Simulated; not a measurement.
# Ta2Se (P4/nmm): other levels of theory at one geometry

The task here is to estimate one member of a computed series from the others.

Program: an electronic-structure code. Level of theory: DFT at several levels, plane waves, PAW. These are calculated values, not measurements.

2 further runs of the same task are left out: 2 that didn't finish. Runs told in other sessions of the task aren't counted.

**The system as given**

The structure is tetragonal, space group P4/nmm (No. 129). Conventional cell: a = 3.392 Å, b = 3.392 Å, c = 10.536 Å, α = 90.00°, β = 90.00°, γ = 90.00°. Ta (site symmetry 4mm) has 4 Se at 2.70 Å and 4 Ta at 2.90 Å in its first shell of neighbours. Around Ta (site symmetry 4mm) lie 9 Ta at 2.84 to 3.15 Å and 1 Se at 2.87 Å. Around Se (site symmetry 4mm) lie 5 Ta at 2.70 to 2.87 Å.

Structure file:

```cif
data_structure
_symmetry_space_group_name_H-M 'P 1'
_symmetry_Int_Tables_number 1
_cell_length_a 3.3920
_cell_length_b 3.3920
_cell_length_c 10.5363
_cell_angle_alpha 90.000
_cell_angle_beta 90.000
_cell_angle_gamma 90.000
_cell_volume 121.23
loop_
_atom_site_label
_atom_site_type_symbol
_atom_site_fract_x
_atom_site_fract_y
_atom_site_fract_z
_atom_site_occupancy
Ta1 Ta 0.50000 0.00000 0.77294 1
Ta2 Ta 0.00000 0.50000 0.22706 1
Ta3 Ta 0.50000 0.00000 0.07206 1
Ta4 Ta 0.00000 0.50000 0.92794 1
Se1 Se 0.50000 0.00000 0.34454 1
Se2 Se 0.00000 0.50000 0.65546 1
```

This cell comes from an earlier session at PBE: 20.204 Å³/atom at 0.00 GPa, on a 8×8×4 mesh, a metal on this mesh, no moment left.

Levels to run: PBE+SOC, moments along [001]; r²SCAN; PBEsol; LDA. Hardware: 4 threads of Arm Neoverse V2, shared host.

Set-up of the first run:

Input file input.yaml:

```yaml
crystal:
  lattice:
    - [3.3919701164, 0.0, 0.0]
    - [0.0, 3.3919701164, 0.0]
    - [0.0, 0.0, 10.5363222959]
  atoms:
    - { symbol: Ta, position: [0.5, 0.0, 0.7729447689], spin: 2.0, spin_axis: [0.0, 0.0, 1.0] }
    - { symbol: Ta, position: [0.0, 0.5, 0.2270552311], spin: 2.0, spin_axis: [0.0, 0.0, 1.0] }
    - { symbol: Ta, position: [0.5, 0.0, 0.0720615927], spin: 2.0, spin_axis: [0.0, 0.0, 1.0] }
    - { symbol: Ta, position: [0.0, 0.5, 0.9279384073], spin: 2.0, spin_axis: [0.0, 0.0, 1.0] }
    - { symbol: Se, position: [0.5, 0.0, 0.3445440943] }
    - { symbol: Se, position: [0.0, 0.5, 0.6554559057] }
basis:
  ecutwfc: 420
  ecutrho_ratio: 4
kpoints:
  mp_grid: { grid: [8, 8, 4] }
hamiltonian:
  xc: pbe
scf:
  occupations: { method: gaussian, width: 0.05 }
output:
  forces: true
  stress: true
  eigenvalues: true
  populations: true
  dos: { projected: true, de: 0.02 }
  write_density: true
  write_potential: true
  elf: true
  volumetric_format: npy
magnetization:
  noncollinear: true
  spin_orbit: true
```

Launch:

```console
> dft run input.yaml --threads 4 --pin off --max-ram 7168MiB --backend cpu --events-out ev --progress --plain --runs-dir out
```

Among the steps run: PBE+SOC, moments along [001]; r²SCAN; PBEsol; LDA.

One of the session's tables, all rows but one given; the rest of the session is left out.

```
                       level  pressure (GPa)
                         PBE             0.0
                         LDA               ?
                      PBEsol            -5.3
PBE+SOC, moments along [001]             0.0
                      r²SCAN            -2.4
```

**Question.** Estimate the row for LDA.

The run gave: pressure (GPa): -8.8. In the column «pressure (GPa)» it is the lowest.

The pressure runs from -8.8 GPa (LDA) to 0.0 GPa (PBE); a negative pressure means that level wants a smaller cell, a positive one a larger cell. Total energies of different levels have different zeros and can't be compared.

Caveats from the session: Warnings in the runs' records: seeded moment not kept, stress scf threshold loose, stability check not made.

Time and hardware: 5 timed runs behind this (inputs of 6 atoms) took 7.7 s to 1.7 min of wall time each (median 47 s), on 4 threads of Arm Neoverse V2. Of these: PBEsol single point, 7.7 s; LDA single point, 7.7 s; r2SCAN single point, 47 s; PBE single point with spin-orbit coupling, 1.7 min. Each time covers all that its run computed. The machines were shared, and the program was a development build.
